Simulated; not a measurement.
## TaRu (P4/mmm), an elastic constant from a strain scan

The calculation used an electronic-structure code, DFT PBEsol, scalar-relativistic, plane waves, PAW. The runs took a 420 eV cutoff, a Γ-centred 20×20×18 mesh and Gaussian smearing (0.15 eV). Spin–orbit coupling is left out, which can shift energies with elements as heavy as these. No spin polarisation. Energies are free energies at this smearing, counted from the undisturbed cell; pressure is positive in compression.

Reference structure (relaxed at this level; with this scan's settings it stands at 0.1 GPa; it needn't be the usual structure):

```
Ta Ru
1.0
     3.02346    0.00000    0.00000
     0.00000    3.02346    0.00000
     0.00000    0.00000    3.38723
Ta Ru
1 1
Direct
  0.50000 0.50000 0.50000
  0.00000 0.00000 0.00000
```

The cell is strained by ε times the Voigt pattern (0, 0, 0, 1, 0, 0) (xx, yy, zz, yz, xz, xy; engineering shear) with fractional coordinates fixed. The cell holds 2 atoms in V0 = 30.96 Å³. The stress column is τ = (1/V0) dE/dε, got from the stress tensor σ (compression positive) at each point as −det(1 + εP) σ : P(1 + εP)⁻¹, with P the pattern as a tensor.

| ε | ΔE (meV/atom) | τ (GPa) |
| --- | --- | --- |
| -0.0600 | ? | ? |
| -0.0300 | 3.059 | -2.118 |
| 0.0000 | 0.000 | 0.000 |
| 0.0150 | 0.764 | 1.054 |
| 0.0450 | 6.930 | 3.236 |

**Question.** Which combination of elastic constants does this scan measure, and how large is it?

**Answer.** For small ε, τ = τ0 + Kε with K = pᵀCp, which for this pattern is C44 in the Cartesian frame shown. The parabola through τ at ε = -0.0300, 0 and 0.0150 has slope K = 70 GPa at zero. The energies per cell, E = NΔE, of the same two points give K = 2[E(ε₊)/ε₊ − E(ε₋)/ε₋]/[(ε₊ − ε₋)V0] = 70 GPa, in agreement.

**Question.** Predict the withheld row at ε = -0.0600 from the harmonic law, and compare.

**Answer.** ΔE = V0(τ0 ε + Kε²/2)/N = 12.240 meV/atom and τ = -4.22 GPa. The calculation gives 12.488 meV/atom and -4.45 GPa, a miss of 2.0 % of the harmonic energy, so the harmonic law still holds here.

In a metal these slopes depend on the k mesh and the smearing.

Cost: 5 of the runs behind this (PBEsol single point; inputs of 2 atoms) needed 6 s to 2.4 min of wall time each (median 1.8 min), on 1 to 2 threads of Intel Xeon 6975P-C (Granite Rapids) or Intel Xeon at 2.5 GHz (Skylake/Cascade Lake). Launch command of the longest: `dft run input.yaml --threads 1 --pin off --max-ram 2560MiB --backend cpu --events-out ev --progress --plain --runs-dir out`. The hosts were shared, and the program was a development build.
